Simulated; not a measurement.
# Calculated coordination and ⁷⁹Br quadrupole coupling for Li6MgBr8

Cell: a computed structure from the Materials Project (it need not be an observed phase).

```cif
data_Li6MgBr8
_symmetry_space_group_name_H-M 'Fm-3m'
_symmetry_Int_Tables_number 225
_cell_length_a 10.9184
_cell_length_b 10.9184
_cell_length_c 10.9184
_cell_angle_alpha 90.000
_cell_angle_beta 90.000
_cell_angle_gamma 90.000
loop_
_atom_site_label
_atom_site_type_symbol
_atom_site_symmetry_multiplicity
_atom_site_Wyckoff_symbol
_atom_site_fract_x
_atom_site_fract_y
_atom_site_fract_z
Li Li 24 d 0.2500 0.0000 0.2500
Mg Mg 4 a 0.0000 0.0000 0.0000
Br8 Br 8 c 0.2500 0.2500 0.2500
Br10 Br 24 e 0.5000 0.2445 0.5000
```

One atom of each set is listed; the run and its k-mesh use a cell of 15 atoms with edges of 7.72, 7.72, 7.72 Å.

Level of theory: DFT, PBE, plane waves and PAW, scalar-relativistic, 420 eV cutoff, Γ-centred 5×5×5 k-points, Fermi–Dirac smearing 0.02 eV.

Q(⁷⁹Br) = 308.7 mb.

(1) Order the Br environments from the weakest to the strongest quadrupole coupling.
A. Br8: 6 Li at 2.73 Å
B. Br10: 1 Mg at 2.67 Å, 4 Li at 2.73 Å

## Answers

(1) A (0 MHz, η = –), B (9.72 MHz, η = 0.00).

An axis of threefold or higher order runs through Br10, so V_zz lies along it and η is zero. Br8 sits on a cubic site, where every gradient vanishes.

Time and hardware: the run behind this (15 atoms in its input) took 13 s on one thread of Intel Xeon Platinum 8488C (Sapphire Rapids). Launch command: `dft run input.yaml --threads 1 --pin off --max-ram 2560MiB --backend cpu --events-out ev --progress --plain --runs-dir out`. The host was shared, so the time is rough. The program was a development build.
